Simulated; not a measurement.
Input, command and steps of a relaxation.

```yaml
crystal:
  lattice:
    - [3.5807975236, 0.0, 0.0]
    - [0.0, 3.5807975236, 0.0]
    - [0.0, 0.0, 6.6813852077]
  atoms:
    - { symbol: Sr, position: [0.0, 0.0, 0.0] }
    - { symbol: Sr, position: [0.5, 0.5, 0.5] }
    - { symbol: O, position: [0.0, 0.0, 0.3898079162] }
    - { symbol: O, position: [0.5, 0.5, 0.1101920838] }
    - { symbol: O, position: [0.5, 0.5, 0.8898079162] }
    - { symbol: O, position: [0.0, 0.0, 0.6101920838] }
basis:
  ecutwfc: 420
kpoints:
  mp_grid: { grid: [6, 6, 4] }
hamiltonian:
  xc: pbe
scf:
  occupations: { method: gaussian, width: 0.02 }
output:
  forces: true
  stress: true
  eigenvalues: true
relax:
  adjacent_minimum: "off"
  f_tol: 0.008
  max_steps: 40
  cell: { stress_tol: 0.015, fix: [c, angles] }
```

```bash
dft run input.yaml --threads 1 --pin off --max-ram 1331MiB --backend cpu --events-out ev --progress --plain --runs-dir out
```

Computed with DFT PBE, scalar-relativistic, plane waves, PAW.

Of 7 frames 6 are shown, positions in Å and forces in eV/Å; the SCF threshold varies from step to step. Steps run on the plane waves of an earlier cell, with a Pulay correction in the pressure. The basis is chosen afresh for the last frame, the zero of the energies, and at times for earlier ones too; energy and pressure step there, also at an unchanged geometry.

```xyz
6
Lattice="3.5808 0.0000 0.0000 0.0000 3.5808 0.0000 0.0000 0.0000 6.6814" Properties=species:S:1:pos:R:3:forces:R:3 pbc="T T T" step=1 free_energy_over_end_meV_per_atom=2.51 pressure_GPa=1.26
Sr    0.0000    0.0000    0.0000    0.0000    0.0000    0.0000
Sr    1.7904    1.7904    3.3407    0.0000    0.0000    0.0000
O     0.0000    0.0000    2.6045    0.0000    0.0000   -0.6160
O     1.7904    1.7904    0.7362    0.0000    0.0000    0.6160
O     1.7904    1.7904    5.9451    0.0000    0.0000   -0.6160
O     0.0000    0.0000    4.0769    0.0000    0.0000    0.6160
6
Lattice="3.5686 0.0000 0.0000 0.0000 3.5686 0.0000 0.0000 0.0000 6.6814" Properties=species:S:1:pos:R:3:forces:R:3 pbc="T T T" step=2 free_energy_over_end_meV_per_atom=0.33 pressure_GPa=1.44
Sr    0.0000    0.0000    0.0000    0.0000    0.0000    0.0000
Sr    1.7843    1.7843    3.3407    0.0000    0.0000    0.0000
O     0.0000    0.0000    2.5984    0.0000    0.0000   -0.2924
O     1.7843    1.7843    0.7423    0.0000    0.0000    0.2924
O     1.7843    1.7843    5.9391    0.0000    0.0000   -0.2924
O     0.0000    0.0000    4.0830    0.0000    0.0000    0.2924
6
Lattice="3.5749 0.0000 0.0000 0.0000 3.5749 0.0000 0.0000 0.0000 6.6814" Properties=species:S:1:pos:R:3:forces:R:3 pbc="T T T" step=3 free_energy_over_end_meV_per_atom=-0.14 pressure_GPa=0.73
Sr    0.0000    0.0000    0.0000    0.0000    0.0000    0.0000
Sr    1.7875    1.7875    3.3407    0.0000    0.0000    0.0000
O     0.0000    0.0000    2.5929    0.0000    0.0000   -0.0231
O     1.7875    1.7875    0.7478    0.0000    0.0000    0.0231
O     1.7875    1.7875    5.9336    0.0000    0.0000   -0.0231
O     0.0000    0.0000    4.0885    0.0000    0.0000    0.0231
6
Lattice="3.5757 0.0000 0.0000 0.0000 3.5757 0.0000 0.0000 0.0000 6.6814" Properties=species:S:1:pos:R:3:forces:R:3 pbc="T T T" step=4 free_energy_over_end_meV_per_atom=-0.12 pressure_GPa=0.66
Sr    0.0000    0.0000    0.0000    0.0000    0.0000    0.0000
Sr    1.7879    1.7879    3.3407    0.0000    0.0000    0.0000
O     0.0000    0.0000    2.5924    0.0000    0.0000   -0.0007
O     1.7879    1.7879    0.7483    0.0000    0.0000    0.0007
O     1.7879    1.7879    5.9331    0.0000    0.0000   -0.0007
O     0.0000    0.0000    4.0890    0.0000    0.0000    0.0007
6
Lattice="3.5757 0.0000 0.0000 0.0000 3.5757 0.0000 0.0000 0.0000 6.6814" Properties=species:S:1:pos:R:3:forces:R:3 pbc="T T T" step=5 free_energy_over_end_meV_per_atom=0.02 pressure_GPa=0.65
Sr    0.0000    0.0000    0.0000    0.0000    0.0000    0.0000
Sr    1.7879    1.7879    3.3407    0.0000    0.0000    0.0000
O     0.0000    0.0000    2.5924    0.0000    0.0000   -0.0008
O     1.7879    1.7879    0.7483    0.0000    0.0000    0.0008
O     1.7879    1.7879    5.9331    0.0000    0.0000   -0.0008
O     0.0000    0.0000    4.0890    0.0000    0.0000    0.0008
6
Lattice="3.5768 0.0000 0.0000 0.0000 3.5768 0.0000 0.0000 0.0000 6.6814" Properties=species:S:1:pos:R:3:forces:R:3 pbc="T T T" step=7 free_energy_over_end_meV_per_atom=0.00 pressure_GPa=0.60
Sr    0.0000    0.0000    0.0000    0.0000    0.0000    0.0000
Sr    1.7884    1.7884    3.3407    0.0000    0.0000    0.0000
O     0.0000    0.0000    2.5924    0.0000    0.0000   -0.0003
O     1.7884    1.7884    0.7483    0.0000    0.0000    0.0003
O     1.7884    1.7884    5.9331    0.0000    0.0000   -0.0003
O     0.0000    0.0000    4.0890    0.0000    0.0000    0.0003
```

Cost: the PBE cell relaxation behind this (6 atoms in its input) took 31 s on one thread (processor not recorded). The program was a development build.
